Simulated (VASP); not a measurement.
Runs of VASP 6.6.1 on TlF. It takes space group Fmmm (No. 69, orthorhombic). The conventional cell has a = 5.180 Å, b = 5.495 Å, c = 6.080 Å, α = 90.00°, β = 90.00°, γ = 90.00°. Tl (site symmetry mmm) is surrounded by 4 F at 2.59 to 2.75 Å. F (site symmetry mmm) is surrounded by 4 Tl at 2.59 to 2.75 Å. 

```csv
level,gap on the mesh (eV),pressure (GPa),relaxed volume (Å³/atom)
BLYP,2.51,-0.1,(a)
BLYP+D4,2.44,0.0,(b)
BLYP+D3(BJ),2.75,-0.1,27.31
BLYP+D3,(c),0.0,27.88
```

Alike in all rows: task relaxation of cell and atoms; potentials or basis VASP PAW PBE potentials, release 64 (Tl_d, F); no spin polarisation; cell relaxed; k mesh 8 × 8 × 8; cutoff (eV) 600; smearing fermi-dirac 0.05 eV.

Q: Fill in the values left out.

A: (a) 24.22; (b) 23.57; (c) 2.78.

Caveats: the PAW data sets were made with another functional, which shifts forces and pressure a little; spin-orbit coupling is left out, which as a rule narrows the gap of such compounds by several tenths of an eV; the volume moved by over 15 % at a fixed basis, so the end points are rough (some runs).

A k mesh can miss the band edges, and the runs leave out spin-orbit coupling on Tl.

Wall time of the runs with 2 atoms in the input: BLYP+D3(BJ) cell relaxation, 4.4 min; BLYP cell relaxation, 4.9 min; BLYP+D3 cell relaxation, 5 min; BLYP+D4 cell relaxation, 7.3 min. They ran on one MPI rank of Intel Xeon 6975P-C (Granite Rapids). This isn't a like-for-like benchmark. The hosts were shared with other jobs, which can slow a run.
